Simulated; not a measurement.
Runs of the program on CuPd (Skaergaardite). Symmetry: Pm-3m, No. 221, cubic system. The conventional cell has a = 2.988 Å, b = 2.988 Å, c = 2.988 Å, α = 90.00°, β = 90.00°, γ = 90.00°. Pd (site symmetry m-3m) is surrounded by 8 Cu at 2.59 Å. Around Cu (site symmetry m-3m) lie 8 Pd at 2.59 Å.

```csv
task,level,cell,k mesh,gap on the mesh (eV),pressure (GPa),relaxed volume (Å³/atom)
relaxation of cell and atoms,BLYP+D3(BJ),relaxed,9 × 9 × 9,none,0.0,(a)
relaxation of cell and atoms,revPBE+D3(BJ),relaxed,9 × 9 × 9,none,0.0,12.79
relaxation of cell and atoms,BLYP+D4,relaxed,9 × 9 × 9,none,0.0,13.53
relaxation of cell and atoms,revPBE+D4,relaxed,9 × 9 × 9,none,0.0,13.16
phonons,LDA,as given,7 × 7 × 7,none,-,-
```

Alike in all rows: potentials or basis built-in PAW; no spin polarisation; cutoff (eV) 420; smearing fermi-dirac 0.05 eV.

Question: Fill in the values left out.

Answer: (a) 13.04.

Caveats: the PAW data sets come from PBE, with cores solved anew for the run's functional, which leaves a small shift of forces and pressure; the plane-wave basis is chosen anew once the cell has moved, so the energies of steps on either side of that aren't comparable (some runs); pairwise dispersion overbinds metals, which lowers pressure and volume (some runs).

A k mesh can miss the band edges, and the runs leave out spin-orbit coupling on Pd.

A gap of «none» marks a metal or a gap under the smearing width.

Runs at the PBE level aren't shown here.

Wall times: BLYP+D3(BJ) cell relaxation (2 atoms), 3.3 s; revPBE+D4 cell relaxation (2 atoms), 3.9 s; BLYP+D4 cell relaxation (2 atoms), 4 s; LDA phonon run, 4.1 s; revPBE+D3(BJ) cell relaxation (2 atoms), 4.8 s. They ran on 2 threads of Arm Neoverse V1. Each time covers all that its run computed. The hosts were shared, and the program was a development build.
